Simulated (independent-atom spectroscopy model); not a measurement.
Simulated ion backscattering from a thin film (Rutherford cross sections with L'Ecuyer screening, mean atomic weights, no energy loss or resonances); ideal resolution, and atoms about as light as the ion give no peak. Conditions: 2 MeV ⁴He ions, scattering angle 150°.

Q: Which composition gives this spectrum?

```
energy (keV)  relative intensity
        1075                 6.0
        1751               100.0
```

In this model the signal per atom, relative to the largest, is 0.0601 for the peak at 1075, 1.00 for the peak at 1751.

A. Mg₅Cd
B. MgCd
C. MgCd₅
D. MgCd₃

A: B. Assignments: 1075 Mg, 1751 Cd. Intensity over signal per atom gives Mg 6.0/0.0601 ≈ 100, Cd 100.0/1.00 ≈ 100, in the ratio 1 : 1.
